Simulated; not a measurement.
# Sr2N

Method: PBEsol, scalar-relativistic; no spin polarisation; PAW, 420 eV, 10×10×10 k-mesh, Gaussian smearing of 0.05 eV; PAW files: the program's generated set soft_2.

```yaml
crystal:
  lattice:
    - [1.89522, 1.09421, 6.87894]
    - [-1.89522, 1.09421, 6.87894]
    - [0.00000, -2.18842, 6.87894]
  atoms:
    - { symbol: Sr, position: [0.26742, 0.26742, 0.26742] }
    - { symbol: Sr, position: [0.73258, 0.73258, 0.73258] }
    - { symbol: N, position: [0.00000, 0.00000, 0.00000] }
```

The chain of runs began from a cell as deposited in COD, expanded in volume.

The cell has space group R-3m (read at 0.01 Å). In it the stress is 0.00, 0.00, 0.02, 0.00, 0.00, 0.00 GPa and the largest force component 0.000 eV/Å. Each change below starts from this cell, without further relaxation. Stress is in GPa, positive in compression, in the order xx, yy, zz, yz, xz, xy; energies are counted from the cell above and are free energies with the smearing's entropy, which match forces and stress in a metal.

Task: One atom was moved along a Cartesian axis, and these forces appeared. Which atom, and about how far?
| atom | Fx (eV/Å) | Fy | Fz |
| --- | --- | --- | --- |
| Sr1 | 0.000 | 0.017 | 0.000 |
| Sr2 | 0.000 | -0.049 | 0.001 |
| N3 | 0.000 | 0.031 | -0.001 |

Result: Atom 2 (Sr) is moved by 0.02 Å along y; the energy changes by 0.5 meV per cell.

Task: What stress follows from an engineering strain of -2 % in zz, atoms carried along?

Result: 0.50, 0.50, 1.88, 0.00, 0.00, 0.00 GPa; the energy changes by 10.1 meV per cell.
```
atom  Fx (eV/Å)     Fy      Fz
 Sr1      0.000  0.000  -0.239
 Sr2      0.000  0.000   0.239
  N3      0.000  0.000   0.000
```
The change of the stress over the strain gives a clamped-atom stiffness of about 93 GPa for this component, a secant value that lies under the elastic constant in tension and over it in compression, by several per cent for each per cent of strain.
In a harmonic crystal the energy would rise by V(½Cε² − σ₀ε), with σ₀ the stress of the unstrained cell, = 10.2 meV, which matches.

The cell is a metal with an odd number of electrons, and spin polarisation wasn't tried.

Time and hardware: 3 timed runs behind this (PBEsol single point; inputs of 3 atoms) took 4.5 to 21 s of wall time each, on 4 threads (processor not recorded). The program was a development build.
